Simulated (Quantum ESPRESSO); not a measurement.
# AlV2C (P6_3/mmc) in Quantum ESPRESSO: band structure with LDA

Aim: the band structure of AlV2C with LDA.

Program: Quantum ESPRESSO 7.5. These are calculated values, not measurements. Logs are shortened: lines on timing, memory, paths and dates and some standing lists are left out, and cuts for length are marked.

### 1 The structure

The structure is hexagonal, space group P6_3/mmc (No. 194). Conventional cell: a = 2.888 Å, b = 2.888 Å, c = 13.105 Å, α = 90.00°, β = 90.00°, γ = 120.00°. V (site symmetry 3m) is surrounded by 3 C at 2.02 Å. Around Al (site symmetry -6m2) lie 6 V at 2.72 Å and 6 Al at 2.89 Å. C (site symmetry -3m) is surrounded by 6 V at 2.02 Å.

The cell comes from a database or a generator and needn't be the stable form of this composition.

### 2 Band structure, LDA, collinear spin, ferromagnetic start

Contents of pw.in:

```
&CONTROL
  calculation = 'scf'
  prefix = 'pwscf'
  outdir = './tmp'
  pseudo_dir = './pseudo'
  tprnfor = .true.
  tstress = .true.
  disk_io = 'low'
/
&SYSTEM
  ibrav = 0
  celldm(1) = 8
  nat = 8
  ntyp = 3
  ecutwfc = 45
  ecutrho = 360
  nbnd = 47
  occupations = 'smearing'
  smearing = 'fd'
  degauss = 0.00367493
  nspin = 2
  starting_magnetization(1) = 0.1538
  starting_magnetization(2) = 0
  starting_magnetization(3) = 0
/
&ELECTRONS
  conv_thr = 1.6d-09
  electron_maxstep = 120
  mixing_beta = 0.3
/
ATOMIC_SPECIES
V     50.9415 v_lda_v1.4.uspp.F.UPF
Al    26.9815 al_lda_v1.uspp.F.UPF
C     12.0110 c_lda_v1.2.uspp.F.UPF
CELL_PARAMETERS alat
  0.6820964256172   0.0000000000000   0.0000000000000
 -0.3410482128086   0.5907128324113   0.0000000000000
  0.0000000000000   0.0000000000000   3.0955658236958
ATOMIC_POSITIONS crystal
V      0.3333333333    0.6666666667    0.9136157800
V      0.6666666667    0.3333333333    0.0863842200
V      0.6666666667    0.3333333333    0.4136157800
V      0.3333333333    0.6666666667    0.5863842200
Al     0.6666666667    0.3333333333    0.7500000000
Al     0.3333333333    0.6666666667    0.2500000000
C      0.0000000000    0.0000000000    0.5000000000
C      0.0000000000    0.0000000000    0.0000000000
K_POINTS automatic
11 11 2 0 0 0
```

Contents of bands.in:

```
&CONTROL
  calculation = 'bands'
  prefix = 'pwscf'
  outdir = './tmp'
  pseudo_dir = './pseudo'
  disk_io = 'low'
  verbosity = 'high'
/
&SYSTEM
  ibrav = 0
  celldm(1) = 8
  nat = 8
  ntyp = 3
  ecutwfc = 45
  ecutrho = 360
  nbnd = 47
  occupations = 'smearing'
  smearing = 'fd'
  degauss = 0.00367493
  nspin = 2
  starting_magnetization(1) = 0.1538
  starting_magnetization(2) = 0
  starting_magnetization(3) = 0
/
&ELECTRONS
  conv_thr = 1d-08
  electron_maxstep = 120
  mixing_beta = 0.3
  diago_full_acc = .true.
  startingwfc = 'random'
/
ATOMIC_SPECIES
V     50.9415 v_lda_v1.4.uspp.F.UPF
Al    26.9815 al_lda_v1.uspp.F.UPF
C     12.0110 c_lda_v1.2.uspp.F.UPF
CELL_PARAMETERS alat
  0.6820964256172   0.0000000000000   0.0000000000000
 -0.3410482128086   0.5907128324113   0.0000000000000
  0.0000000000000   0.0000000000000   3.0955658236958
ATOMIC_POSITIONS crystal
V      0.3333333333    0.6666666667    0.9136157800
V      0.6666666667    0.3333333333    0.0863842200
V      0.6666666667    0.3333333333    0.4136157800
V      0.3333333333    0.6666666667    0.5863842200
Al     0.6666666667    0.3333333333    0.7500000000
Al     0.3333333333    0.6666666667    0.2500000000
C      0.0000000000    0.0000000000    0.5000000000
C      0.0000000000    0.0000000000    0.0000000000
K_POINTS crystal
60
 0.0000000000  0.0000000000  0.0000000000 1
 0.0555555556  0.0000000000  0.0000000000 1
 0.1111111111  0.0000000000  0.0000000000 1
 0.1666666667  0.0000000000  0.0000000000 1
 0.2222222222  0.0000000000  0.0000000000 1
 0.2777777778  0.0000000000  0.0000000000 1
 0.3333333333  0.0000000000  0.0000000000 1
 0.3888888889  0.0000000000  0.0000000000 1
 0.4444444444  0.0000000000  0.0000000000 1
 0.5000000000  0.0000000000  0.0000000000 1
 0.4666666667  0.0666666667  0.0000000000 1
 0.4333333333  0.1333333333  0.0000000000 1
 0.4000000000  0.2000000000  0.0000000000 1
 0.3666666667  0.2666666667  0.0000000000 1
 0.3333333333  0.3333333333  0.0000000000 1
 0.3030303030  0.3030303030  0.0000000000 1
 0.2727272727  0.2727272727  0.0000000000 1
 0.2424242424  0.2424242424  0.0000000000 1
 0.2121212121  0.2121212121  0.0000000000 1
 0.1818181818  0.1818181818  0.0000000000 1
 0.1515151515  0.1515151515  0.0000000000 1
 0.1212121212  0.1212121212  0.0000000000 1
 0.0909090909  0.0909090909  0.0000000000 1
 0.0606060606  0.0606060606  0.0000000000 1
 0.0303030303  0.0303030303  0.0000000000 1
 0.0000000000  0.0000000000  0.0000000000 1
 0.0000000000  0.0000000000  0.5000000000 1
 0.0500000000  0.0000000000  0.5000000000 1
 0.1000000000  0.0000000000  0.5000000000 1
 0.1500000000  0.0000000000  0.5000000000 1
 0.2000000000  0.0000000000  0.5000000000 1
 0.2500000000  0.0000000000  0.5000000000 1
 0.3000000000  0.0000000000  0.5000000000 1
 0.3500000000  0.0000000000  0.5000000000 1
 0.4000000000  0.0000000000  0.5000000000 1
 0.4500000000  0.0000000000  0.5000000000 1
 0.5000000000  0.0000000000  0.5000000000 1
 0.4722222222  0.0555555556  0.5000000000 1
 0.4444444444  0.1111111111  0.5000000000 1
 0.4166666667  0.1666666667  0.5000000000 1
 0.3888888889  0.2222222222  0.5000000000 1
 0.3611111111  0.2777777778  0.5000000000 1
 0.3333333333  0.3333333333  0.5000000000 1
 0.3076923077  0.3076923077  0.5000000000 1
 0.2820512821  0.2820512821  0.5000000000 1
 0.2564102564  0.2564102564  0.5000000000 1
 0.2307692308  0.2307692308  0.5000000000 1
 0.2051282051  0.2051282051  0.5000000000 1
 0.1794871795  0.1794871795  0.5000000000 1
 0.1538461538  0.1538461538  0.5000000000 1
 0.1282051282  0.1282051282  0.5000000000 1
 0.1025641026  0.1025641026  0.5000000000 1
 0.0769230769  0.0769230769  0.5000000000 1
 0.0512820513  0.0512820513  0.5000000000 1
 0.0256410256  0.0256410256  0.5000000000 1
 0.0000000000  0.0000000000  0.5000000000 1
 0.5000000000  0.0000000000  0.5000000000 1
 0.5000000000  0.0000000000  0.0000000000 1
 0.3333333333  0.3333333333  0.0000000000 1
 0.3333333333  0.3333333333  0.5000000000 1
```

Potentials or basis: GBRV 1.5 LDA.

Launch:

```
> OMP_NUM_THREADS=1 mpirun -n 2 pw.x -nk 2 -in pw.in > pw.out
> OMP_NUM_THREADS=1 mpirun -n 2 pw.x -nk 2 -in bands.in > bands.out
```

pw.out:

```text
This program is part of the open-source Quantum ESPRESSO suite
     for quantum simulation of materials; please cite
[... 13 lines left out ...]
     --------------------
     sticks:   dense  smooth     PW     G-vecs:    dense   smooth      PW
     Sum         745     367    121                73913    26163    4487

     Using Slab Decomposition

     bravais-lattice index     =            0
     lattice parameter (alat)  =       8.0000  a.u.
     unit-cell volume          =     638.6048 (a.u.)^3
     number of atoms/cell      =            8
     number of atomic types    =            3
     number of electrons       =        66.00
     number of Kohn-Sham states=           47
     kinetic-energy cutoff     =      45.0000  Ry
     charge density cutoff     =     360.0000  Ry
     scf convergence threshold =      1.6E-09
     mixing beta               =       0.3000
     number of iterations used =            8  plain     mixing
     Exchange-correlation= SLA  PZ   NOGX NOGC
                           (   1   1   0   0   0   0   0)

     celldm(1)=   8.000000  celldm(2)=   0.000000  celldm(3)=   0.000000
     celldm(4)=   0.000000  celldm(5)=   0.000000  celldm(6)=   0.000000

     crystal axes: (cart. coord. in units of alat)
               a(1) = (   0.682096   0.000000   0.000000 )
               a(2) = (  -0.341048   0.590713   0.000000 )
               a(3) = (   0.000000   0.000000   3.095566 )

     reciprocal axes: (cart. coord. in units 2 pi/alat)
               b(1) = (  1.466068  0.846435 -0.000000 )
               b(2) = (  0.000000  1.692870  0.000000 )
               b(3) = (  0.000000 -0.000000  0.323043 )

     PseudoPot. # 1 for V  read from file:
     v_lda_v1.4.uspp.F.UPF
     Pseudo is Ultrasoft + core correction, Zval = 13.0
     Generated by new atomic code, or converted to UPF format
     Using radial grid of  853 points,  6 beta functions with:
                l(1) =   0
                l(2) =   0
                l(3) =   1
                l(4) =   1
                l(5) =   2
                l(6) =   2
     Q(r) pseudized with  8 coefficients,  rinner =    1.100   1.100   1.100
                                                       1.100   1.100

     PseudoPot. # 2 for Al read from file:
     al_lda_v1.uspp.F.UPF
     Pseudo is Ultrasoft + core correction, Zval =  3.0
     Generated by new atomic code, or converted to UPF format
     Using radial grid of  893 points,  3 beta functions with:
                l(1) =   0
                l(2) =   1
                l(3) =   2
     Q(r) pseudized with  8 coefficients,  rinner =    0.900   0.900   0.900
                                                       0.900   0.900

     PseudoPot. # 3 for C  read from file:
     c_lda_v1.2.uspp.F.UPF
     Pseudo is Ultrasoft + core correction, Zval =  4.0
     Generated by new atomic code, or converted to UPF format
     Using radial grid of  721 points,  4 beta functions with:
                l(1) =   0
                l(2) =   0
                l(3) =   1
                l(4) =   1
     Q(r) pseudized with  8 coefficients,  rinner =    1.100   1.100   1.100

     atomic species   valence    mass     pseudopotential
     V                13.00    50.94150     V ( 1.00)
     Al                3.00    26.98150     Al( 1.00)
     C                 4.00    12.01100     C ( 1.00)

     Starting magnetic structure
     atomic species   magnetization
     V               0.154
     Al              0.000
     C               0.000

     24 Sym. Ops., with inversion, found (12 have fractional translation)

   Cartesian axes

     site n.     atom                  positions (alat units)
         1        V      tau(   1) = (  -0.0000000   0.3938086   2.8281578  )
         2        V      tau(   2) = (   0.3410482   0.1969043   0.2674080  )
         3        V      tau(   3) = (   0.3410482   0.1969043   1.2803749  )
         4        V      tau(   4) = (  -0.0000000   0.3938086   1.8151910  )
         5        Al     tau(   5) = (   0.3410482   0.1969043   2.3216744  )
         6        Al     tau(   6) = (  -0.0000000   0.3938086   0.7738915  )
         7        C      tau(   7) = (   0.0000000   0.0000000   1.5477829  )
         8        C      tau(   8) = (   0.0000000   0.0000000   0.0000000  )

     number of k points=    32  Fermi-Dirac smearing, width (Ry)=  0.0037
                       cart. coord. in units 2pi/alat
        k(    1) = (   0.0000000   0.0000000   0.0000000), wk =   0.0041322
        k(    2) = (   0.0000000   0.0000000  -0.1615214), wk =   0.0041322
        k(    3) = (   0.0000000   0.1538973   0.0000000), wk =   0.0247934
        k(    4) = (   0.0000000   0.1538973  -0.1615214), wk =   0.0247934
        k(    5) = (   0.0000000   0.3077945   0.0000000), wk =   0.0247934
        k(    6) = (   0.0000000   0.3077945  -0.1615214), wk =   0.0247934
[... 24 lines left out ...]
        k(   31) = (   0.3998368   0.8464350   0.0000000), wk =   0.0247934
        k(   32) = (   0.3998368   0.8464350  -0.1615214), wk =   0.0247934

     Dense  grid:    73913 G-vectors     FFT dimensions: (  36,  36, 150)

     Smooth grid:    26163 G-vectors     FFT dimensions: (  24,  24, 108)

     Check: negative core charge=   -0.000002
     Generating pointlists ...
     new r_m :   0.1964 (alat units)  1.5709 (a.u.) for type    1
     new r_m :   0.2646 (alat units)  2.1172 (a.u.) for type    2
     new r_m :   0.1964 (alat units)  1.5709 (a.u.) for type    3

     Initial potential from superposition of free atoms

     starting charge      65.9915, renormalised to      66.0000

     negative rho (up, down):  1.126E-03 8.192E-04
     Starting wfcs are   56 randomized atomic wfcs

     Self-consistent Calculation

     iteration #  1     ecut=    45.00 Ry     beta= 0.30
     Davidson diagonalization with overlap
     ethr =  1.00E-02,  avg # of iterations =  2.0

     negative rho (up, down):  1.128E-03 1.208E-03

     total energy              =    -616.34193160 Ry
     estimated scf accuracy    <       2.36337041 Ry

     total magnetization       =     2.52 Bohr mag/cell
     absolute magnetization    =     3.01 Bohr mag/cell
[... 145 lines left out ...]
     iteration # 14     ecut=    45.00 Ry     beta= 0.30
     Davidson diagonalization with overlap
     ethr =  1.26E-11,  avg # of iterations =  2.0

     negative rho (up, down):  1.335E-03 1.335E-03

     Magnetic moment per site  (integrated on atomic sphere of radius R)
     atom   1 (R=0.196)  charge=  9.9296  magn= -0.0001
     atom   2 (R=0.196)  charge=  9.9296  magn= -0.0001
     atom   3 (R=0.196)  charge=  9.9296  magn= -0.0001
     atom   4 (R=0.196)  charge=  9.9296  magn= -0.0001
     atom   5 (R=0.265)  charge=  1.5909  magn=  0.0000
     atom   6 (R=0.265)  charge=  1.5909  magn=  0.0000
     atom   7 (R=0.196)  charge=  3.2342  magn= -0.0000
     atom   8 (R=0.196)  charge=  3.2342  magn= -0.0000

     End of self-consistent calculation

 ------ SPIN UP ------------

          k = 0.0000 0.0000 0.0000 (  3263 PWs)   bands (ev):

   -50.0846 -50.0845 -50.0249 -50.0249 -24.4732 -24.4708 -24.1349 -24.1324
   -24.0748 -24.0748 -24.0747 -24.0747 -24.0365 -24.0365 -24.0364 -24.0364
     1.2045   1.3060   4.6207   5.2442   7.0965   8.1207  10.4652  10.4652
    10.4687  10.4687  10.7269  11.5769  12.6355  12.9555  13.3700  13.3700
    13.3857  13.3857  14.2318  14.2318  14.2718  14.2718  14.9739  14.9739
    15.0242  15.0242  16.8329  17.2050  18.8408  19.3654  19.3654

          k = 0.0000 0.0000-0.1615 (  3232 PWs)   bands (ev):
[... 271 lines left out ...]
   -49.9971 -49.9971 -49.9910 -49.9910 -24.4199 -24.4199 -24.3872 -24.3872
   -24.3429 -24.3429 -24.2591 -24.2591 -24.1671 -24.1671 -24.1515 -24.1515
     3.3015   3.3015   8.3234   8.3234   8.8688   8.8688   9.8054   9.8054
    10.6225  10.6225  11.1146  11.1146  11.8244  11.8244  12.1609  12.1609
    12.9538  12.9538  14.6594  14.6594  15.0574  15.0574  15.7756  15.7756
    15.8012  15.8012  16.1186  16.1186  17.5267  17.5267  18.1187

 ------ SPIN DOWN ----------

          k = 0.0000 0.0000 0.0000 (  3263 PWs)   bands (ev):

   -50.0847 -50.0846 -50.0251 -50.0250 -24.4734 -24.4710 -24.1351 -24.1325
   -24.0749 -24.0749 -24.0748 -24.0748 -24.0366 -24.0366 -24.0365 -24.0365
     1.2045   1.3060   4.6208   5.2443   7.0965   8.1207  10.4651  10.4651
    10.4686  10.4686  10.7269  11.5769  12.6354  12.9554  13.3699  13.3699
    13.3856  13.3856  14.2317  14.2317  14.2717  14.2717  14.9737  14.9737
    15.0241  15.0241  16.8328  17.2049  18.8408  19.3653  19.3653

          k = 0.0000 0.0000-0.1615 (  3232 PWs)   bands (ev):
[... 271 lines left out ...]
   -49.9973 -49.9973 -49.9911 -49.9911 -24.4201 -24.4201 -24.3873 -24.3873
   -24.3431 -24.3431 -24.2592 -24.2592 -24.1672 -24.1672 -24.1517 -24.1517
     3.3014   3.3014   8.3234   8.3234   8.8687   8.8687   9.8053   9.8053
    10.6225  10.6225  11.1146  11.1146  11.8244  11.8244  12.1609  12.1609
    12.9538  12.9538  14.6593  14.6593  15.0573  15.0573  15.7755  15.7755
    15.8011  15.8011  16.1185  16.1185  17.5266  17.5266  18.1186

     the Fermi energy is    13.6377 ev

!    total energy              =    -617.00350142 Ry
     estimated scf accuracy    <          1.6E-09 Ry
     smearing contrib. (-TS)   =      -0.00234431 Ry
     internal energy E=F+TS    =    -617.00115711 Ry

     The total energy is F=E-TS. E is the sum of the following terms:
     one-electron contribution =    -377.04055208 Ry
     hartree contribution      =     216.82513578 Ry
     xc contribution           =     -93.52186282 Ry
     ewald contribution        =    -363.26387799 Ry

     total magnetization       =    -0.00 Bohr mag/cell
     absolute magnetization    =     0.00 Bohr mag/cell

     convergence has been achieved in  14 iterations

     negative rho (up, down):  1.335E-03 1.335E-03

     Forces acting on atoms (cartesian axes, Ry/au):

     atom    1 type  1   force =     0.00000000    0.00000000    0.02498845
     atom    2 type  1   force =    -0.00000000   -0.00000000   -0.02498845
     atom    3 type  1   force =     0.00000000    0.00000000    0.02498845
     atom    4 type  1   force =    -0.00000000    0.00000000   -0.02498845
     atom    5 type  2   force =    -0.00000000   -0.00000000    0.00000000
     atom    6 type  2   force =     0.00000000    0.00000000   -0.00000000
     atom    7 type  3   force =    -0.00000000   -0.00000000   -0.00000000
     atom    8 type  3   force =     0.00000000    0.00000000   -0.00000000

     Total force =     0.049977     Total SCF correction =     0.000065

     Computing stress (Cartesian axis) and pressure

     negative rho (up, down):  1.335E-03 1.335E-03
          total   stress  (Ry/bohr**3)                   (kbar)     P=      -87.45
  -0.00055805  -0.00000000   0.00000000          -82.09       -0.00        0.00
   0.00000000  -0.00055805  -0.00000000            0.00      -82.09       -0.00
   0.00000000   0.00000000  -0.00066742            0.00        0.00      -98.18

=------------------------------------------------------------------------------=
   JOB DONE.
=------------------------------------------------------------------------------=
```

It took 6 min on 2 MPI ranks of Arm Neoverse V1, shared host; peak memory 0.62 GiB.

Results:

```
Free energy                                           : -8394.7603 eV
Pressure                                              : -8.7 GPa
Largest force                                         : 0.642 eV/Å
Band gap on the k mesh                                : none (metal or under the smearing width)
Net moment                                            : 0.00 μB per cell
Absolute moment                                       : 0.00 μB per cell
Valence electrons inside the program's atomic spheres : V 9.93; Al 1.59; C 3.23
```

Forces in eV/Å, atoms in the order of the input:
```
V    0.000  0.000  0.642
V    0.000  0.000 -0.642
V    0.000  0.000  0.642
V    0.000  0.000 -0.642
Al   0.000  0.000  0.000
Al   0.000  0.000  0.000
C    0.000  0.000  0.000
C    0.000  0.000  0.000
```

Levels at the corners of the path, in eV from the Fermi level:
Spin up:
```csv
point,band 31,band 32,band 33,band 34,band 35,band 36,band 37,band 38
Γ,-0.27,-0.27,-0.25,-0.25,0.59,0.59,0.63,0.63
M,-1.48,-1.45,0.73,1.03,1.11,1.19,1.78,1.80
K,-1.66,-1.66,-1.23,-0.29,1.11,1.11,1.30,1.30
Γ,-0.27,-0.27,-0.25,-0.25,0.59,0.59,0.63,0.63
A,-0.26,-0.26,-0.26,-0.26,0.61,0.61,0.61,0.61
L,-1.47,-1.47,0.94,0.94,1.11,1.11,1.81,1.81
H,-1.56,-1.56,-0.74,-0.74,1.03,1.03,1.40,1.40
A,-0.26,-0.26,-0.26,-0.26,0.61,0.61,0.61,0.61
L,-1.47,-1.47,0.94,0.94,1.11,1.11,1.81,1.81
M,-1.48,-1.45,0.73,1.03,1.11,1.19,1.78,1.80
K,-1.66,-1.66,-1.23,-0.29,1.11,1.11,1.30,1.30
H,-1.56,-1.56,-0.74,-0.74,1.03,1.03,1.40,1.40
```
Spin down:
| point | band 30 | band 31 | band 32 | band 33 | band 34 | band 35 | band 36 | band 37 | band 38 | band 39 |
| --- | --- | --- | --- | --- | --- | --- | --- | --- | --- | --- |
| Γ | -0.68 | -0.27 | -0.27 | -0.25 | -0.25 | 0.59 | 0.59 | 0.63 | 0.63 | 1.34 |
| M | -2.43 | -1.48 | -1.45 | 0.73 | 1.03 | 1.11 | 1.19 | 1.78 | 1.80 | 1.82 |
| K | -1.82 | -1.66 | -1.66 | -1.23 | -0.29 | 1.11 | 1.11 | 1.30 | 1.30 | 1.60 |
| Γ | -0.68 | -0.27 | -0.27 | -0.25 | -0.25 | 0.59 | 0.59 | 0.63 | 0.63 | 1.34 |
| A | -0.81 | -0.26 | -0.26 | -0.26 | -0.26 | 0.61 | 0.61 | 0.61 | 0.61 | 1.36 |
| L | -2.44 | -1.47 | -1.47 | 0.94 | 0.94 | 1.11 | 1.11 | 1.81 | 1.81 | 2.00 |
| H | -1.93 | -1.56 | -1.56 | -0.74 | -0.74 | 1.03 | 1.03 | 1.40 | 1.40 | 2.07 |
| A | -0.81 | -0.26 | -0.26 | -0.26 | -0.26 | 0.61 | 0.61 | 0.61 | 0.61 | 1.36 |
| L | -2.44 | -1.47 | -1.47 | 0.94 | 0.94 | 1.11 | 1.11 | 1.81 | 1.81 | 2.00 |
| M | -2.43 | -1.48 | -1.45 | 0.73 | 1.03 | 1.11 | 1.19 | 1.78 | 1.80 | 1.82 |
| K | -1.82 | -1.66 | -1.66 | -1.23 | -0.29 | 1.11 | 1.11 | 1.30 | 1.30 | 1.60 |
| H | -1.93 | -1.56 | -1.56 | -0.74 | -0.74 | 1.03 | 1.03 | 1.40 | 1.40 | 2.07 |
